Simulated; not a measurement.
Input file:

```yaml
crystal:
  lattice:
    - [2.7343121352, 0.0, 0.0]
    - [0.0, 2.7343121352, 0.0]
    - [0.0, 0.0, 7.3941656979]
  atoms:
    - { symbol: Al, position: [0.0, 0.0, 0.5] }
    - { symbol: Al, position: [0.5, 0.5, 0.22611551] }
    - { symbol: Al, position: [0.5, 0.5, 0.77388449] }
    - { symbol: Cu, position: [0.0, 0.0, 0.0] }
basis:
  ecutwfc: 420
kpoints:
  mp_grid: { grid: [16, 16, 6] }
hamiltonian:
  xc: pbe
scf:
  occupations: { method: gaussian, width: 0.1 }
output:
  forces: true
  stress: true
  eigenvalues: true
```

Launched with
```bash
dft run input.yaml --threads 1 --pin off --max-ram 1331MiB --backend cpu --events-out ev --progress --plain --runs-dir out
```

Theory: DFT PBE, scalar-relativistic, plane waves, PAW.

Abridged output:

```
Pseudopotentials: kind: paw
Pseudopotential: Al, paw, valence charge 3, recommended cutoff 420 eV (normal)
Pseudopotential: Cu, paw, valence charge 19, recommended cutoff 420 eV (normal)
Functional definition: PBE
Crystal: 4 atoms, lattice volume = 55.282 Å³
Basis set: ecut = 420 eV, 1093 PW (Γ), exchange–correlation on 40×40×100 points (8 copies of the dense FFT grid, shifted against one another)
Bands: 18, of which v1, the nominal top of the filled ones, is band 14 counted from 1 (13 counted from 0)
Symmetry: 16 space group operations
Space group: P4/mmm (ITA 123), of the structure as read, at distance tolerance 3.8e-5 Å
k-points: 180 of 1536
Initial density: superposition of atomic densities (neutral atoms: chi_scale 0, normalization atom), corrected by the library's trained network
Initial wavefunctions: pseudopotential atomic-orbital guess
Functional: x = pbe(κ = 0.804, μ = 0.21951497), c = pbe(β = 0.06672455)
SCF iter   1: F=—  HF=-8237.904113 eV  |F-HF|=—  |Δ(HF+E_count)|=         —  Δρ=2.09e-3  dr2=1.05e-2  ethr=1.77e-3  ⟨swp⟩=6.2  Hψ=17547  notcnv=0
SCF iter   2: F=—  HF=-8237.903886 eV  |F-HF|=—  |Δ(HF+E_count)|=   2.26e-4  Δρ=2.20e-3  dr2=9.83e-3  ethr=3.73e-5  ⟨swp⟩=1.0  Hψ=4718  notcnv=0
SCF iter   3: F=—  HF=-8237.902764 eV  |F-HF|=—  |Δ(HF+E_count)|=   1.12e-3  Δρ=9.54e-4  dr2=5.36e-4  ethr=3.51e-5  ⟨swp⟩=1.9  Hψ=3518  notcnv=0
SCF iter   4: F=—  HF=-8237.902687 eV  |F-HF|=—  |Δ(HF+E_count)|=   7.61e-5  Δρ=4.99e-4  dr2=1.03e-4  ethr=1.91e-6  ⟨swp⟩=2.0  Hψ=4552  notcnv=0
SCF iter   5: F=—  HF=-8237.902701 eV  |F-HF|=—  |Δ(HF+E_count)|=   1.40e-5  Δρ=1.52e-4  dr2=8.17e-6  ethr=3.67e-7  ⟨swp⟩=2.1  Hψ=4565  notcnv=0
SCF iter   6: F=—  HF=-8237.902824 eV  |F-HF|=—  |Δ(HF+E_count)|=   1.22e-4  Δρ=4.43e-5  dr2=6.25e-7  ethr=2.92e-8  ⟨swp⟩=1.7  Hψ=4397  notcnv=0
SCF iter   7: F=-8237.902824 eV  HF=-8237.902824 eV  |F-HF|=8.59e-10  |Δ(HF+E_count)|=   1.51e-7  Δρ=3.17e-6  dr2=3.42e-9  ethr=3.57e-10  ⟨swp⟩=5.2  Hψ=12623  notcnv=0
the search or the solves at the SCF's close seem to have found levels that the self-consistency loop had missed (the run counts 1). By its estimate they hold under 1e-12 electrons; where the run keeps them, the occupations were computed again with them
SCF 1 converged in 7 iterations: F = -8237.902824 eV  dr2 = 3.42e-9
SCF converged after 7 iterations
Free energy (F): -8237.902824 eV
Harris-Foulkes:  -8237.902824 eV  (|F-HF|=8.59e-10)
Internal energy: -8237.893916 eV  (E = F + TS)
E sigma→0 (E₀):  -8237.898370 eV
Entropy (-TS):   -0.008908 eV (-2.227 meV/atom)
Fermi energy:    11.083687 eV
--- Per-component energies (eV) ---
  E_band       = -432.519728
  E_kinetic    = 374.154557
  E_local      = -7419.889130  (includes V_loc(G=0)·N_el)
  E_nonlocal   = 417.097795
  E_hartree    = 3429.845241
  E_xc         = -212.081130
  E_vxc        = -206.846788  (∫ρ·V_xc dr)
  E_paw        = -3061.856496  (= ΣΔE_a)
  E_vpaw       = -456.728120  (= ΣTr[D̂ρ^β])
  E_aug_tail   = 0.000296  (compensation charges beyond the density's cutoff)
  E_ewald      = -1765.165049
  E_smearing   = -0.008908  (= −TS)
--- Forces (eV/Å), atoms counted from 1 ---
  atom   1  Al     0.00000000     0.00000000     0.00000000
  atom   2  Al     0.00000000     0.00000000     0.00118067
  atom   3  Al     0.00000000     0.00000000    -0.00118067
  atom   4  Cu     0.00000000     0.00000000     0.00000000
--- Stress (GPa, compression-positive) ---
        9.488897       0.000000       0.000000
        0.000000       9.488897       0.000000
        0.000000       0.000000      10.561195
  P = ⅓ Tr σ = 9.8463 GPa (98.463 kbar)
--- Band table (eV; the first three rows and the last of 180) ---
  k-point 0: bands = ["-102.6870", "-60.0949", "-60.0099", "-60.0099", "-0.5716", "1.9623", "2.2967", "6.3909", "6.4989", "7.3641", "7.3641", "7.7862", "9.2865", "11.8384", "17.3366", "17.8935", "17.8935", "19.0074"]
  k-point 1: bands = ["-102.6870", "-60.0949", "-60.0099", "-60.0099", "-0.4961", "1.3075", "3.0754", "6.3909", "6.4235", "7.3641", "7.3641", "7.7862", "8.6323", "12.6900", "17.3306", "17.9643", "17.9643", "18.9952"]
  k-point 2: bands = ["-102.6871", "-60.0949", "-60.0099", "-60.0099", "-0.2718", "0.6485", "4.0888", "6.0660", "6.3910", "7.3641", "7.3641", "7.7660", "7.7862", "14.2675", "17.3189", "18.1727", "18.1727", "18.4490"]
  k-point 179: bands = ["-102.6838", "-60.0907", "-60.0328", "-60.0328", "5.5035", "6.2212", "6.2212", "7.0970", "8.1917", "9.1623", "9.1623", "9.2349", "9.2349", "10.4022", "10.4377", "11.6702", "12.9884", "14.3384"]
```

The run converged.

Time and hardware: the PBE single point behind this (4 atoms in its input) took 26 s on one thread (processor not recorded). The program was a development build.
